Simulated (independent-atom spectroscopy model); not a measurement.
# Electron backscattering and penetration of NbS₂Cl₂

Material: NbS₂Cl₂, density 3.482 g/cm³ (from a cell in the Crystallography Open Database). Simulated by single-scattering Monte Carlo in a thick homogeneous target (6000 tracks per energy, so values carry statistical noise): Dirac partial-wave elastic cross sections of free atoms and continuous slowing down by the Joy-Luo formula, without straggling or secondary electrons. Tracks are followed down to 3 % of the beam energy or 100 eV, whichever is larger.

Beam tilt 30° from the normal.

```csv
beam (keV),backscatter coefficient,mean exit energy / beam energy,depth holding 99 % of tracks (nm),median deposition depth (nm),radius holding 90 % of exits (nm)
5,0.31,0.69,260,78,150
10,0.31,0.69,780,240,470
30,0.31,0.69,4900,1500,3000
```

Run: 1.7 s of CPU time on 1 thread of Intel(R) Xeon(R) Processor @ 2.60GHz (shared host), peak memory 0.87 GiB.
